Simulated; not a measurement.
Runs of the program on AlIr. The structure is cubic, space group Pm-3m (No. 221). The conventional cell has a = 2.995 Å, b = 2.995 Å, c = 2.995 Å, α = 90.00°, β = 90.00°, γ = 90.00°. Ir (site symmetry m-3m) has 8 Al at 2.59 Å as nearest neighbours. Al (site symmetry m-3m) has 8 Ir at 2.59 Å as nearest neighbours. The cell comes from a database or a generator and needn't be the stable form of this composition.

```tsv
level	gap on the mesh (eV)	pressure (GPa)	relaxed volume (Å³/atom)
PBE+D3(BJ)	none	0.0	(a)
PBE	none	0.0	13.70
PBE+D3(BJ)-ATM	none	0.0	13.38
PBE+D4	none	0.0	13.28
```

Alike in all rows: task relaxation of cell and atoms; potentials or basis built-in PAW; no spin polarisation; cell relaxed; k mesh 9 × 9 × 9; cutoff (eV) 420; smearing fermi-dirac 0.05 eV.

Q: Fill in the values left out.

A: (a) 13.30.

Caveats: the plane-wave basis is chosen anew once the cell has moved, so the energies of steps on either side of that aren't comparable; pairwise dispersion overbinds metals, which lowers pressure and volume (some runs).

A k mesh can miss the band edges, and the runs leave out spin-orbit coupling on Ir.

A gap of «none» marks a metal or a gap under the smearing width.

Cost: 4 timed runs behind this (inputs of 2 atoms) needed 2.1 to 2.8 s of wall time each, on 2 threads of Arm Neoverse V2. Among them: PBE+D3(BJ) cell relaxation, 2.1 s; PBE+D4 cell relaxation, 2.7 s; PBE cell relaxation, 2.7 s. This isn't a like-for-like benchmark. The hosts were shared, so the times are rough. The program was a development build.
